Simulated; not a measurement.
**AlGaAs2 under changes of volume**

One of the cells (22.804 Å³/atom); the others are scaled copies at fixed shape and fractional positions:

```
As Ga Al
1.0
     2.00566    1.15797    6.54588
    -2.00566    1.15797    6.54588
     0.00000   -2.31594    6.54588
As Ga Al
2 1 1
Cartesian
  0.0000 0.0000 7.3588
  0.0000 0.0000 17.1860
  0.0000 0.0000 9.8163
  0.0000 0.0000 0.0047
```

The cell comes from a database or a generator and needn't be the stable form of this composition.

* Program: an electronic-structure code
* Functional: PBE
* Potentials or basis: built-in PAW
* Cutoff: 420 eV (not typed: the program's choice for these potentials)
* k mesh: 8 × 8 × 8
* Occupations: fermi-dirac, width 0.05 eV
* Spin: no spin polarisation

```csv
volume (Å³/atom),energy over the lowest point (meV/atom),pressure (GPa),gap on the mesh (eV),largest force (eV/Å)
21.436,47.44,7.7,1.24,0.040
21.892,28.43,5.7,1.12,0.040
22.348,14.69,4.0,1.00,0.041
22.804,?,?,?,?
23.260,0.93,1.0,0.77,0.045
23.716,0.00,-0.3,0.65,0.048
24.172,2.51,-1.4,0.54,0.050
```

Problem. What does the run at 22.804 Å³/atom give?

Solution. Energy over the lowest point 5.68 meV/atom; pressure 2.4 GPa; gap on the mesh 0.89 eV; largest force 0.043 eV/Å.

Worked out: A Birch-Murnaghan fit of order 3 (a polynomial in V^(-2/3)) to the other rows has its minimum at 23.60 Å³/atom with B0 = V·E''(V) = 64 GPa and B' = 4.5 at fixed shape and positions, which overstates the stiffness. It gives 5.68 meV/atom at 22.804 Å³/atom, against the run's 5.68, and -dE/dV = 2.4 GPa, against 2.4. A straight line through the other rows of the gap, of slope -5.83 eV per unit of ln V (its deformation potential), gives 0.88 eV, against the run's 0.89.

Energies are extrapolated to zero smearing.

A mesh can miss the band edges. Spin-orbit coupling on As, Ga is left out.

Run times: 7 timed runs behind this (PBE single point; inputs of 4 atoms) took 6.5 to 10 s of wall time each (median 6.8 s), on 2 threads of Arm Neoverse V2. Launch command: `dft run input.yaml --threads 2 --pin off --max-ram 5120MiB --backend cpu --events-out ev --progress --plain --runs-dir out`. The hosts were shared, and the program was a development build.
